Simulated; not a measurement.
# LaSbO4, one structure, two calculations

Cell: a Materials Project structure (computed, not necessarily an observed phase).

Space group P2_1/c (No. 14); a = 5.4106, b = 5.0861, c = 13.6232 Å, β = 109.26°.

| site | Wyckoff | site symmetry | x | y | z |
| --- | --- | --- | --- | --- | --- |
| La | 4e | 1 | 0.3452 | 0.8033 | 0.3363 |
| Sb | 4e | 1 | 0.0817 | 0.7515 | 0.0694 |
| O9 | 4e | 1 | 0.2438 | 0.4361 | 0.0266 |
| O13 | 4e | 1 | 0.0083 | 0.6025 | 0.1874 |
| O17 | 4e | 1 | 0.8641 | 0.0720 | 0.0559 |
| O21 | 4e | 1 | 0.4138 | 0.8762 | 0.1665 |

One atom of each set is listed.

First run. Level of theory: DFT, PBE, plane waves and PAW, scalar-relativistic, 420 eV cutoff, Γ-centred 5×5×2 k-points, Fermi–Dirac smearing 0.02 eV.

| site | V_zz (10²¹ V/m²) | η |
| --- | --- | --- |
| La | 10.22 | 0.86 |
| Sb | 3.57 | 0.84 |
| O9 | -7.15 | 0.88 |
| O13 | 8.75 | 0.09 |
| O17 | -8.18 | 0.75 |
| O21 | 8.29 | 0.21 |

Second run. The same atoms and settings, except that the functional is r2SCAN and the cutoff is 500 eV.

(1) Given the first result, estimate the second.

## Answers

(1) 

```json
{"site": "La", "V_zz": "10.39", "η": "0.88", "change of V_zz": "+0.17"}
{"site": "Sb", "V_zz": "3.78", "η": "0.84", "change of V_zz": "+0.21"}
{"site": "O9", "V_zz": "-7.16", "η": "0.90", "change of V_zz": "-0.01"}
{"site": "O13", "V_zz": "8.86", "η": "0.05", "change of V_zz": "+0.11"}
{"site": "O17", "V_zz": "-8.06", "η": "0.79", "change of V_zz": "+0.12"}
{"site": "O21", "V_zz": "8.36", "η": "0.24", "change of V_zz": "+0.07"}
```

The largest change of V_zz is on Sb, from 3.57 to 3.78. In per cent, |V_zz| changes by +2 on La, +6 on Sb, -1 to +1 on O (all sites that start above 0.5).

Without spin–orbit coupling (the program notes it for La and Sb) the gradients can shift by some per cent, and by up to a factor of two, as the program warns. With these PAW files V_zz is typically within 2 to 3 % of all-electron values, but misses above 10 % occur on Sb.
For the first run: At this cell the principal stresses reach 5 GPa in size with PBE, which can matter for small gradients. The largest force is 0.5 eV/Å, so the atoms aren't at the calculated equilibrium and relaxing them would move these values.

Timing: of two timed runs behind this (inputs of 24 atoms), the shorter needed 3 min of wall time and the longer 5.2 min, on one thread of Intel Xeon at 2.5 GHz (Skylake/Cascade Lake). Launch command: `dft run input.yaml --threads 1 --pin off --max-ram 3072MiB --backend cpu --events-out ev --progress --plain --runs-dir out`. The hosts were shared with other jobs. The program was a development build.
